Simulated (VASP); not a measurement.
Set up this calculation in VASP 6.6.1, as the native input.

- Task: relaxation of cell and atoms
- Functional: PBE
- Potentials or basis: VASP PAW PBE potentials, release 64 (Bi, Te, Se)
- Cutoff: 300 eV
- k mesh: 5 × 5 × 4
- Occupations: gaussian, width 0.03 eV
- Spin: no spin polarisation
- Further INCAR settings: ALGO = Normal; EDIFF = 1e-07; IBRION = 2; EDIFFG = -0.005; NSW = 90; ISIF = 3

The structure of Bi2Te2Se lies in POSCAR:

```
Bi2Te2Se                                
1.0
    2.1741629773      1.2552535802     10.6361801222
   -2.1741629773      1.2552535802     10.6361801222
   -0.0000000000     -2.5105071604     10.6361801222
  Bi              Te              Se            
     2     2     1
Direct
     0.6083166771575380    0.6083166771575380    0.6083166771575380
     0.3916833228424620    0.3916833228424620    0.3916833228424620
     0.2195613921929818    0.2195613921929818    0.2195613921929818
     0.7804386078070181    0.7804386078070181    0.7804386078070181
     0.0000000000000000    0.0000000000000000    0.0000000000000000
```

The cell is a database's computed one.

The input as run:

INCAR

```
SYSTEM = Bi2Te2Se
ALGO = Normal ; EDIFF = 1E-7
EDIFFG = -0.005 ; ENCUT = 300
GGA = PE ; IBRION = 2
ISIF = 3 ; ISMEAR = 0
LASPH = .TRUE. ; LCHARG = .FALSE.
LREAL = .FALSE. ; LWAVE = .FALSE.
NELM = 80 ; NSW = 90
PREC = Accurate ; SIGMA = 0.03
```

KPOINTS

```
k-points
0
G
  5 5 4
  0 0 0
```

Potentials or basis: VASP PAW PBE potentials, release 64 (Bi, Te, Se).

Command:

```console
$ cat potpaw_PBE.64/Bi/POTCAR potpaw_PBE.64/Te/POTCAR potpaw_PBE.64/Se/POTCAR > POTCAR
$ mpirun -np 1 vasp_std > vasp.out
```

It gave:

```
Relaxed volume                         : 35.14 Å³/atom
Relaxed cell                           : a = 11.020 Å, b = 11.020 Å, c = 11.020 Å, α = 22.76°, β = 22.76°, γ = 22.76°
Space group after relaxing (to 0.05 Å) : R-3m (No. 166)
Energy gained by relaxing              : 0.1 meV/atom
Ionic steps                            : 17
Pressure after relaxing                : 0.0 GPa
Band gap on the k mesh                 : 0.52 eV, direct
```

Caveat: the k mesh is coarse (spacing up to 0.42 Å⁻¹), so the values aren't converged; spin-orbit coupling is left out, which as a rule narrows the gap of such compounds by several tenths of an eV; an odd mesh through Γ misses points on the zone boundary, where band edges often lie.

Run time: 24 min on 1 thread of Intel(R) Xeon(R) Platinum 8559C (Emerald Rapids), with other jobs on the host, peak memory 0.68 GiB.
